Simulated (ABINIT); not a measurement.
A run of ABINIT 10.8.3 (patched build):

run.abi

```
# Datasets: ground state, then fixed potential
ndtset 2

# Pseudopotentials
pp_dirpath "./"
pseudos "W.GGA_PBE-JTH.xml, O.GGA_PBE-JTH.xml"

# Structure
acell 3.80620475 3.80620475 3.80620475 Angstrom
rprim
     1.0000000000     0.0000000000     0.0000000000
     0.0000000000     1.0000000000     0.0000000000
     0.0000000000     0.0000000000     1.0000000000
ntypat 2
znucl 74 8
natom 4
typat 1 2 2 2
xcart
     0.0000000000     0.0000000000     0.0000000000
     3.5963422759     0.0000000000     0.0000000000
     0.0000000000     3.5963422759     0.0000000000
     0.0000000000     0.0000000000     3.5963422759

# Plane-wave basis
ecut 28.0
pawecutdg 50.0
pawovlp 30

# Exchange and correlation
ixc -497498
usekden 1
pawxcdev 0

# Bands and occupations
occopt 3
tsmear 0.05 eV

# SCF cycle
nstep 100

# Output
iomode 3
prtwf 0
prteig 0
prtebands 0
enunit 1
prtden1 1
prtkden1 1

# Dataset 1
kptopt1 1
ngkpt1 7 7 7
nshiftk1 1
shiftk1 0.0 0.0 0.0
nband1 20
tolvrs1 1.0e-7

# Dataset 2: bands along G-X-M-G-R-X
iscf2 -2
getden2 1
getkden2 1
nband2 26
nbdbuf2 4
tolwfr2 1.0e-11
kptopt2 -5
ndivsm2 6
prteig2 1
prtvol2 -3
kptbounds2
     0.0000000000     0.0000000000     0.0000000000
     0.0000000000     0.5000000000     0.0000000000
     0.5000000000     0.5000000000     0.0000000000
     0.0000000000     0.0000000000     0.0000000000
     0.5000000000     0.5000000000     0.5000000000
     0.0000000000     0.5000000000     0.0000000000
```

Potentials or basis: JTH PAW PBE v2.0.

The run is started by

```bash
$ abinit run.abi > log 2>&1
```

Hardware: 1 thread of Arm Neoverse V1 (shared host).

**Question.** Estimate the wall time of this run.

**Answer.** Run time: 4.9 min on 1 thread of Arm Neoverse V1, with other jobs on the host, peak memory 0.19 GiB. Counts: scf iterations 16, mpi ranks 1, k points 20, bands 20, plane waves 2649.
